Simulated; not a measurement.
# MnGe (P2_13): equation of state

How stiff is MnGe in PBEsol, and what volume does it want? The cell is scaled to several volumes.

Everything below comes from runs of the program. Logs are shortened: lines on timing, memory, paths and dates and some standing lists are left out, and cuts for length are marked.

### 1 Starting point

The structure is cubic, space group P2_13 (No. 198). Conventional cell: a = 4.725 Å, b = 4.725 Å, c = 4.725 Å, α = 90.00°, β = 90.00°, γ = 90.00°. Around Ge (site symmetry 3) lie 7 Mn at 2.41 to 2.65 Å. Mn (site symmetry 3) has 7 Ge at 2.41 to 2.65 Å as nearest neighbours.

The cell is a database's computed one.

### 2 Single point, PBEsol, collinear spin, ferromagnetic start, 12.39 Å³/atom (volume scaled by 0.94)

input.yaml

```yaml
crystal:
  lattice:
    - [4.6285473612, 0.0, 0.0]
    - [0.0, 4.6285473612, 0.0]
    - [0.0, 0.0, 4.6285473612]
  atoms:
    - { symbol: Ge, position: [0.15763663, 0.15763663, 0.15763663] }
    - { symbol: Ge, position: [0.65763663, 0.34236337, 0.84236337] }
    - { symbol: Ge, position: [0.84236337, 0.65763663, 0.34236337] }
    - { symbol: Ge, position: [0.34236337, 0.84236337, 0.65763663] }
    - { symbol: Mn, position: [0.86288818, 0.86288818, 0.86288818], spin: 4.0 }
    - { symbol: Mn, position: [0.36288818, 0.63711182, 0.13711182], spin: 4.0 }
    - { symbol: Mn, position: [0.13711182, 0.36288818, 0.63711182], spin: 4.0 }
    - { symbol: Mn, position: [0.63711182, 0.13711182, 0.36288818], spin: 4.0 }
hamiltonian:
  xc: pbesol
  pseudopotentials: { kind: paw }
magnetization:
  spin_polarized: true
kpoints:
  mp_grid: { grid: [6, 6, 6] }
scf:
  occupations: { method: fermi_dirac, width: 0.05 }
output:
  forces: true
  stress: true
  eigenvalues: true
  write_density: true
  write_potential: true
  elf: true
  volumetric_format: npy
```

Potentials or basis: built-in PAW.

On the command line:

```bash
dft run input.yaml --threads 4 --pin off --max-ram 11264MiB --backend cpu --events-out ev --progress --plain --runs-dir out
```

The program printed:

```text
Warning: RAYON_NUM_THREADS=4 ignored (pool sized by the plan → 4); use --threads N
Engine: dft, aarch64-unknown-linux-gnu
Pseudopotentials: kind: paw
Pseudopotential: Ge, paw, valence charge 14, recommended cutoff 420 eV (normal), Ge.paw
Pseudopotential: Mn, paw, valence charge 15, recommended cutoff 420 eV (normal), Mn.paw
Functional definition: PBEsol
  exchange = pbesol_x
  correlation = pbesol_c
Crystal: 8 atoms, lattice volume = 99.159 Å³
Basis set: ecut = 420 eV, 1935 PW (Γ), exchange–correlation on 64×64×64 points (8 copies of the dense FFT grid, shifted against one another)
Bands: 80, of which v1, the nominal top of the filled ones, is band 58 counted from 1 (57 counted from 0)
Symmetry: 12 space group operations
Space group: P213 (ITA 198), of the structure as read, at distance tolerance 4.6e-5 Å
Magnetic group: BNS 198.9 (UNI 1511), of the structure as read, at distance tolerance 4.6e-5 Å
k-points: 24 of 216 (time reversal used)
Non-local potential: Ge, projectors of the file, l = 0: 2, l = 1: 2, l = 2: 3, l = 3: 1
Non-local potential: Mn, projectors of the file, l = 0: 3, l = 1: 2, l = 2: 3, l = 3: 1
PAW form: soft (Blöchl's): semilocal exchange-correlation on the pseudo side does not see the compensation charge
PAW frozen core: Ge, regenerated for the run's functional, and the local potential with it (the file was generated under x = pbe(κ = 0.804, μ = 0.2195149727645171), c = pbe(β = 0.06672455060314922))
PAW frozen core: Mn, regenerated for the run's functional, and the local potential with it (the file was generated under x = pbe(κ = 0.804, μ = 0.2195149727645171), c = pbe(β = 0.06672455060314922))
PAW one-centre angular grid: Ge, 590 points (default); XC on 64 Gauss nodes
PAW one-centre angular grid: Mn, 590 points (default); XC on 64 Gauss nodes
Initial density: superposition of atomic densities (chi_scale 0.1, normalization cell)
Starting moments: Σ|m| = 16 μB on 4 of 8 sites
Initial wavefunctions: pseudopotential atomic-orbital guess
Functional: x = pbesol(κ = 0.804, μ = 0.12345679012345678), c = pbesol(β = 0.046)
SCF iter   1: F=—  HF=-32491.553449 eV  |F-HF|=—  |Δ(HF+E_count)|=         —  Δρ=1.81e-1 (↑1.81e-1 ↓1.05e-1)  dr2=6.07e0  dr2_m=1.80e1  M=6.874 μB ∫|m|=7.899 μB  β_m=0.30  ethr=3.10e-3  ⟨swp⟩=5.1  Hψ=12340  notcnv=0  defer=24
Mixer restart at iter 1: flushing history
preconditioner: auto → Kerker (q_TF=auto, 2.801 Å⁻¹)  [metal: Δε(μ)=0.019 eV  Ē_g=18.516 eV  σ=0.050 eV  W_gap=0.09  n_scr=32 (ndim 8)  ℏωp=34.2 eV  f_vac=0.000  D(μ)=7.47/eV (n_scr^D=80)]
spin=Collinear: Kerker preconditioning applied to the charge; magnetization (m = ρ↑ − ρ↓) channel mixes plain (no charge-response kernel on spin).
SCF iter   2: F=—  HF=-32487.032621 eV  |F-HF|=—  |Δ(HF+E_count)|=    4.52e0  Δρ=8.21e-2 (↑8.21e-2 ↓7.71e-2)  dr2=8.89e-1  dr2_m=5.56e0  M=7.713 μB ∫|m|=8.893 μB  β_m=0.45  ethr=3.10e-3  ⟨swp⟩=2.1  Hψ=5463  notcnv=0  defer=489
SCF iter   3: F=—  HF=-32489.490521 eV  |F-HF|=—  |Δ(HF+E_count)|=    2.46e0  Δρ=4.08e-2 (↑2.95e-2 ↓4.08e-2)  dr2=8.05e-1  dr2_m=1.04e0  M=7.558 μB ∫|m|=8.758 μB  β_m=0.71  ethr=7.67e-4  ⟨swp⟩=3.3  Hψ=6112  notcnv=0  defer=489
SCF iter   4: F=—  HF=-32490.444276 eV  |F-HF|=—  |Δ(HF+E_count)|=   9.54e-1  Δρ=1.10e-2 (↑5.24e-3 ↓1.10e-2)  dr2=3.73e-1  dr2_m=2.20e-2  M=6.874 μB ∫|m|=8.014 μB  β_m=0.84  ethr=6.94e-4  ⟨swp⟩=2.7  Hψ=5906  notcnv=0  defer=490
SCF iter   5: F=—  HF=-32490.322200 eV  |F-HF|=—  |Δ(HF+E_count)|=   1.22e-1  Δρ=2.68e-2 (↑2.68e-2 ↓6.02e-3)  dr2=4.38e-1  dr2_m=2.14e-1  M=5.681 μB ∫|m|=6.692 μB  β_m=0.87  ethr=3.21e-4  ⟨swp⟩=2.6  Hψ=6820  notcnv=0  defer=493
SCF iter   6: F=—  HF=-32490.465272 eV  |F-HF|=—  |Δ(HF+E_count)|=   1.43e-1  Δρ=2.64e-2 (↑2.64e-2 ↓4.84e-3)  dr2=4.81e-1  dr2_m=1.99e-1  M=5.546 μB ∫|m|=6.523 μB  β_m=0.93  ethr=3.21e-4  ⟨swp⟩=2.9  Hψ=5420  notcnv=0  defer=509
SCF iter   7: F=—  HF=-32490.394585 eV  |F-HF|=—  |Δ(HF+E_count)|=   7.07e-2  Δρ=6.42e-3 (↑6.42e-3 ↓1.65e-3)  dr2=2.36e-2  dr2_m=1.42e-2  M=5.826 μB ∫|m|=6.819 μB  β_m=0.97  ethr=3.21e-4  ⟨swp⟩=2.0  Hψ=4931  notcnv=0  defer=509
SCF iter   8: F=—  HF=-32490.390359 eV  |F-HF|=—  |Δ(HF+E_count)|=         —  Δρ=1.53e-3 (↑1.53e-3 ↓2.43e-4)  dr2=1.97e-3  dr2_m=6.37e-4  M=5.874 μB ∫|m|=6.863 μB  β_m=0.97  ethr=2.03e-5  ⟨swp⟩=2.0  Hψ=4939  notcnv=0  defer=498
Mixer restart at iter 8: flushing history
SCF iter   9: F=—  HF=-32490.390835 eV  |F-HF|=—  |Δ(HF+E_count)|=   4.76e-4  Δρ=1.92e-3 (↑1.92e-3 ↓5.35e-4)  dr2=1.45e-3  dr2_m=1.20e-3  M=5.930 μB ∫|m|=6.922 μB  β_m=0.97  ethr=1.70e-6  ⟨swp⟩=2.0  Hψ=6993  notcnv=0  defer=498
SCF iter  10: F=—  HF=-32490.390162 eV  |F-HF|=—  |Δ(HF+E_count)|=   6.73e-4  Δρ=3.25e-4 (↑3.25e-4 ↓2.25e-4)  dr2=4.28e-5  dr2_m=6.47e-5  M=5.885 μB ∫|m|=6.874 μB  β_m=0.91  ethr=1.25e-6  ⟨swp⟩=2.0  Hψ=6919  notcnv=0  defer=498
SCF iter  11: F=—  HF=-32490.390158 eV  |F-HF|=—  |Δ(HF+E_count)|=   4.16e-6  Δρ=2.71e-4 (↑2.71e-4 ↓1.62e-4)  dr2=1.18e-5  dr2_m=4.17e-5  M=5.881 μB ∫|m|=6.869 μB  β_m=0.96  ethr=3.69e-8  ⟨swp⟩=2.0  Hψ=4543  notcnv=0  defer=498
SCF iter  12: F=—  HF=-32490.390150 eV  |F-HF|=—  |Δ(HF+E_count)|=   7.93e-6  Δρ=1.19e-4 (↑1.19e-4 ↓1.00e-4)  dr2=4.27e-7  dr2_m=1.07e-5  M=5.881 μB ∫|m|=6.868 μB  β_m=0.98  ethr=1.02e-8  ⟨swp⟩=2.2  Hψ=4774  notcnv=0  defer=498
SCF iter  13: F=—  HF=-32490.390152 eV  |F-HF|=—  |Δ(HF+E_count)|=   1.41e-6  Δρ=1.60e-4 (↑1.60e-4 ↓9.06e-5)  dr2=4.14e-6  dr2_m=1.39e-5  M=5.877 μB ∫|m|=6.864 μB  β_m=0.98  ethr=3.68e-10  ⟨swp⟩=2.0  Hψ=6661  notcnv=0  defer=498
SCF iter  14: F=—  HF=-32490.390150 eV  |F-HF|=—  |Δ(HF+E_count)|=   1.54e-6  Δρ=4.16e-5 (↑4.16e-5 ↓3.21e-5)  dr2=1.01e-7  dr2_m=1.20e-6  M=5.873 μB ∫|m|=6.859 μB  β_m=0.81  ethr=3.68e-10  ⟨swp⟩=2.1  Hψ=6686  notcnv=0  defer=498
SCF iter  15: F=—  HF=-32490.390150 eV  |F-HF|=—  |Δ(HF+E_count)|=   4.06e-8  Δρ=2.66e-5 (↑2.66e-5 ↓2.36e-5)  dr2=3.05e-8  dr2_m=5.50e-7  M=5.870 μB ∫|m|=6.856 μB  β_m=0.69  ethr=8.70e-11  ⟨swp⟩=2.0  Hψ=6291  notcnv=0  defer=498
SCF iter  16: F=—  HF=-32490.390150 eV  |F-HF|=—  |Δ(HF+E_count)|=   3.91e-8  Δρ=1.03e-5 (↑1.03e-5 ↓8.66e-6)  dr2=7.44e-9  dr2_m=7.84e-8  M=5.869 μB ∫|m|=6.854 μB  β_m=0.84  ethr=2.63e-11  ⟨swp⟩=2.0  Hψ=6587  notcnv=0  defer=498
SCF iter  17: F=-32490.390150 eV  HF=-32490.390150 eV  |F-HF|=9.34e-9  |Δ(HF+E_count)|=   7.06e-9  Δρ=1.96e-6 (↑1.96e-6 ↓1.26e-6)  dr2=1.09e-8  dr2_m=1.47e-10  M=5.867 μB ∫|m|=6.853 μB  ethr=6.41e-12  ⟨swp⟩=9.8  Hψ=24619  notcnv=0
SCF 1 converged in 17 iterations: F = -32490.390150 eV  dr2 = 1.09e-8
SCF converged after 17 iterations
Magnetization: 5.8674 μB (60.9337 up, 55.0663 down)
Absolute magnetization: 6.8480 μB (∫|ρ↑−ρ↓|, with the PAW one-centre terms)
Spin contamination: 0.1310 ħ² per cell (⟨S²⟩ above its minimum at these occupations)
Per-site moments (μB) at R_I (Å): [(-0.0632019402523796, 0.9747221205626557), (-0.0632019402523796, 0.9747221205626557), (-0.06320194025237982, 0.9747221205626557), (-0.0632019402523796, 0.9747221205626557), (1.5130248129488604, 0.9747221205626557), (1.5130248129488608, 0.9747221205626557), (1.5130248129488608, 0.9747221205626557), (1.5130248129488597, 0.9747221205626557)]
Free energy (F): -32490.390150 eV
Harris-Foulkes:  -32490.390150 eV  (|F-HF|=9.34e-9)
Internal energy: -32490.325234 eV  (E = F + TS)
E sigma→0 (E₀):  -32490.357692 eV
Entropy (-TS):   -0.064916 eV (-8.114 meV/atom)
Fermi energy:    17.650028 eV
--- Per-component energies (eV) ---
  E_band       = -873.182284
  E_kinetic    = 1700.750319
  E_local      = -14172.837809  (includes V_loc(G=0)·N_el)
  E_nonlocal   = 2653.908165
  E_hartree    = 6128.623402
  E_xc         = -766.201983
  E_vxc        = -859.108800  (∫ρ·V_xc dr)
  E_paw        = -13002.601359  (= ΣΔE_a)
  E_vpaw       = -2453.150192  (= ΣTr[D̂ρ^β])
  E_aug_tail   = 0.001031  (compensation charges beyond the density's cutoff)
  E_ewald      = -15036.317345
  E_core_change = 4.350346  (= ΣΔE_core)
  E_smearing   = -0.064916  (= −TS)
  E_closure    = 0.000000  (closes the sum)
  Σ components = -32490.390150   (vs F -32490.390150, Δ=0.00e0)
--- Forces (eV/Å), atoms counted from 1 ---
  atom   1  Ge    -0.07497890    -0.07497890    -0.07497890
  atom   2  Ge    -0.07497890     0.07497890     0.07497890
  atom   3  Ge     0.07497890    -0.07497890     0.07497890
  atom   4  Ge     0.07497890     0.07497890    -0.07497890
  atom   5  Mn    -0.00235106    -0.00235106    -0.00235106
  atom   6  Mn    -0.00235106     0.00235106     0.00235106
  atom   7  Mn     0.00235106    -0.00235106     0.00235106
  atom   8  Mn     0.00235106     0.00235106    -0.00235106
  max |Σ_I F_I| component: 8.33e-17 eV/Å
--- Stress (GPa, compression-positive) ---
        3.472129       0.000000       0.000000
        0.000000       3.472129       0.000000
       -0.000000       0.000000       3.472129
  P = ⅓ Tr σ = 3.4721 GPa (34.721 kbar)
--- Band table (eV; the first three rows and the last of 48) ---
  k-point 0 ↑: bands = ["-61.8973", "-61.8777", "-61.8777", "-61.8777", "-30.8371", "-30.8371", "-30.8371", "-30.8172", "-30.8172", "-30.8172", "-30.7781", "-30.7781", "-30.7458", "-30.7458", "-30.7458", "-30.7429", "-6.8855", "-6.8855", "-6.8855", "-6.8494", "-6.8494", "-6.8494", "-6.8287", "-6.8287", "-6.8287", "-6.8083", "-6.8059", "-6.8059", "-6.7790", "-6.7790", "-6.7790", "-6.7547", "-6.7547", "-6.7492", "-6.7492", "-6.7492", "4.1030", "9.0004", "9.0004", "9.0004", "12.6076", "12.6076", "12.6076", "14.0242", "14.0242", "14.0242", "14.4478", "14.8149", "14.8149", "15.0424", "15.0424", "15.0424", "15.7026", "15.7026", "15.7026", "17.0392", "17.0392", "17.0392", "17.0517", "17.0517", "17.8754", "17.8754", "17.8754", "19.8238", "19.8238", "19.8238", "20.9704", "20.9704", "21.5814", "21.5814", "21.5814", "23.0407", "24.6358", "24.6358", "24.6358", "26.4120", "26.7840", "26.7840", "26.7840", "28.1277"]
[... 3 lines left out ...]
```

Wall time 27 s (4 threads of Arm Neoverse V1, shared host); peak memory 0.65 GiB.

What came out:

| Quantity | Value |
| --- | --- |
| Free energy | -32490.3902 eV |
| Pressure | 3.5 GPa |
| Largest force | 0.130 eV/Å |
| Band gap on the k mesh | none (metal or under the smearing width) |
| Net moment | 5.87 μB per cell |
| Absolute moment | 6.85 μB per cell |
| Site moments | Ge -0.06; Mn +1.51 μB |

Caveat: the PAW data sets come from PBE, with cores solved anew for the run's functional, which leaves a small shift of forces and pressure.

### 3 Single point, PBEsol, collinear spin, ferromagnetic start, 12.66 Å³/atom (volume scaled by 0.96)

Edit input.yaml of step 2 so:

```diff
@@ -2,5 +2,5 @@
   lattice:
-    - [4.6285473612, 0.0, 0.0]
-    - [0.0, 4.6285473612, 0.0]
-    - [0.0, 0.0, 4.6285473612]
+    - [4.6611438391, 0.0, 0.0]
+    - [0.0, 4.6611438391, 0.0]
+    - [0.0, 0.0, 4.6611438391]
   atoms:
@@ -27,5 +27 @@
   eigenvalues: true
-  write_density: true
-  write_potential: true
-  elf: true
-  volumetric_format: npy
```

Potentials or basis: built-in PAW.

On the command line:

```bash
dft run input.yaml --threads 4 --pin off --max-ram 11264MiB --backend cpu --events-out ev --progress --plain --runs-dir out
```

It took 20 s on 4 threads of Arm Neoverse V1, shared host; peak memory 0.63 GiB.

Results (log left out):

- Free energy: -32490.4309 eV
- Pressure: 1.9 GPa
- Largest force: 0.107 eV/Å
- Band gap on the k mesh: none (metal or under the smearing width)
- Net moment: 7.17 μB per cell
- Absolute moment: 8.34 μB per cell
- Site moments: Ge -0.08; Mn +1.85 μB

Caveat: the PAW data sets come from PBE, with cores solved anew for the run's functional, which leaves a small shift of forces and pressure.

### 4 Single point, PBEsol, collinear spin, ferromagnetic start, 12.92 Å³/atom (volume scaled by 0.98)

Edit input.yaml of step 3 so:

```diff
@@ -2,5 +2,5 @@
   lattice:
-    - [4.6611438391, 0.0, 0.0]
-    - [0.0, 4.6611438391, 0.0]
-    - [0.0, 0.0, 4.6611438391]
+    - [4.6932906746, 0.0, 0.0]
+    - [0.0, 4.6932906746, 0.0]
+    - [0.0, 0.0, 4.6932906746]
   atoms:
```

On the command line:

```bash
dft run input.yaml --threads 4 --pin off --max-ram 11264MiB --backend cpu --events-out ev --progress --plain --runs-dir out
```

Wall time 52 s (4 threads of Arm Neoverse V1, shared host); peak memory 1.4 GiB.

It converged, with:

```yaml
Free_energy: -32490.4345 eV
Pressure: -1.3 GPa
Largest_force: 0.088 eV/Å
Band_gap_on_the_k_mesh: none (metal or under the smearing width)
Net_moment: 7.49 μB per cell
Absolute_moment: 8.75 μB per cell
Site_moments: Ge -0.08; Mn +1.94 μB
```

Caveat: the PAW data sets come from PBE, with cores solved anew for the run's functional, which leaves a small shift of forces and pressure.

### 5 Single point, PBEsol, collinear spin, ferromagnetic start, 13.19 Å³/atom

Edit input.yaml of step 4 so:

```diff
@@ -2,5 +2,5 @@
   lattice:
-    - [4.6932906746, 0.0, 0.0]
-    - [0.0, 4.6932906746, 0.0]
-    - [0.0, 0.0, 4.6932906746]
+    - [4.72500306, 0.0, 0.0]
+    - [0.0, 4.72500306, 0.0]
+    - [0.0, 0.0, 4.72500306]
   atoms:
```

On the command line:

```bash
dft run input.yaml --threads 4 --pin off --max-ram 11264MiB --backend cpu --events-out ev --progress --plain --runs-dir out
```

It took 44 s on 4 threads of Arm Neoverse V1, shared host; peak memory 1.4 GiB.

It converged, with:

```
Free energy            : -32490.3973 eV
Pressure               : -4.3 GPa
Largest force          : 0.071 eV/Å
Band gap on the k mesh : none (metal or under the smearing width)
Net moment             : 7.70 μB per cell
Absolute moment        : 9.04 μB per cell
Site moments           : Ge -0.09; Mn +2.00 μB
```

Caveat: the PAW data sets come from PBE, with cores solved anew for the run's functional, which leaves a small shift of forces and pressure.

### 6 Single point, PBEsol, collinear spin, ferromagnetic start, 13.45 Å³/atom (volume scaled by 1.02)

Edit input.yaml of step 5 so:

```diff
@@ -2,5 +2,5 @@
   lattice:
-    - [4.72500306, 0.0, 0.0]
-    - [0.0, 4.72500306, 0.0]
-    - [0.0, 0.0, 4.72500306]
+    - [4.7562953829, 0.0, 0.0]
+    - [0.0, 4.7562953829, 0.0]
+    - [0.0, 0.0, 4.7562953829]
   atoms:
```

Potentials or basis: built-in PAW.

On the command line:

```bash
dft run input.yaml --threads 4 --pin off --max-ram 11264MiB --backend cpu --events-out ev --progress --plain --runs-dir out
```

It took 45 s on 4 threads of Arm Neoverse V1, shared host; peak memory 1.4 GiB.

Results (log left out):

```
Free energy            : -32490.3226 eV
Pressure               : -7.0 GPa
Largest force          : 0.106 eV/Å
Band gap on the k mesh : none (metal or under the smearing width)
Net moment             : 7.85 μB per cell
Absolute moment        : 9.29 μB per cell
Site moments           : Ge -0.10; Mn +2.05 μB
```

Caveat: the PAW data sets come from PBE, with cores solved anew for the run's functional, which leaves a small shift of forces and pressure.

### 7 Single point, PBEsol, collinear spin, ferromagnetic start, 13.71 Å³/atom (volume scaled by 1.04)

Edit input.yaml of step 6 so:

```diff
@@ -2,5 +2,5 @@
   lattice:
-    - [4.7562953829, 0.0, 0.0]
-    - [0.0, 4.7562953829, 0.0]
-    - [0.0, 0.0, 4.7562953829]
+    - [4.7871812833, 0.0, 0.0]
+    - [0.0, 4.7871812833, 0.0]
+    - [0.0, 0.0, 4.7871812833]
   atoms:
@@ -27 +27,5 @@
   eigenvalues: true
+  write_density: true
+  write_potential: true
+  elf: true
+  volumetric_format: npy
```

On the command line:

```bash
dft run input.yaml --threads 4 --pin off --max-ram 11264MiB --backend cpu --events-out ev --progress --plain --runs-dir out
```

It took 23 s on 4 threads of Arm Neoverse V1, shared host; peak memory 0.68 GiB.

The run converged. Its results:

```
Free energy            : -32490.2136 eV
Pressure               : -9.5 GPa
Largest force          : 0.153 eV/Å
Band gap on the k mesh : none (metal or under the smearing width)
Net moment             : 7.98 μB per cell
Absolute moment        : 9.50 μB per cell
Site moments           : Ge -0.10; Mn +2.10 μB
```

Caveat: the PAW data sets come from PBE, with cores solved anew for the run's functional, which leaves a small shift of forces and pressure.

### 8 Single point, PBEsol, collinear spin, ferromagnetic start, 13.98 Å³/atom (volume scaled by 1.06)

Edit input.yaml of step 7 so:

```diff
@@ -2,5 +2,5 @@
   lattice:
-    - [4.7871812833, 0.0, 0.0]
-    - [0.0, 4.7871812833, 0.0]
-    - [0.0, 0.0, 4.7871812833]
+    - [4.817673706, 0.0, 0.0]
+    - [0.0, 4.817673706, 0.0]
+    - [0.0, 0.0, 4.817673706]
   atoms:
```

On the command line:

```bash
dft run input.yaml --threads 4 --pin off --max-ram 11264MiB --backend cpu --events-out ev --progress --plain --runs-dir out
```

It took 26 s on 4 threads of Arm Neoverse V1, shared host; peak memory 0.69 GiB.

It converged, with:

```
Free energy            : -32490.0741 eV
Pressure               : -11.7 GPa
Largest force          : 0.196 eV/Å
Band gap on the k mesh : none (metal or under the smearing width)
Net moment             : 8.08 μB per cell
Absolute moment        : 9.70 μB per cell
Site moments           : Ge -0.11; Mn +2.14 μB
```

Caveat: the PAW data sets come from PBE, with cores solved anew for the run's functional, which leaves a small shift of forces and pressure.

### 9 Equation of state, PBEsol, collinear spin, ferromagnetic start

Potentials or basis: built-in PAW.

This step only gathers the single runs of the series.

Results:

* Equilibrium volume: 12.80 Å³/atom (rough: see the caveat)
* Bulk modulus at fixed shape and positions: 147 GPa (rough)

Energy against volume, from the lowest point:
```tsv
volume (Å³/atom)	energy (meV/atom)
12.395	5.54
12.659	0.44
12.922	0.00
13.186	4.65
13.450	13.98
13.714	27.60
13.977	45.04
```

Caveat: the fit is doubtful: noisy points or a state that changes with volume; the cell was scaled at fixed shape and fractional positions, which overstates the stiffness of a crystal with free parameters, most of all of layers and chains.
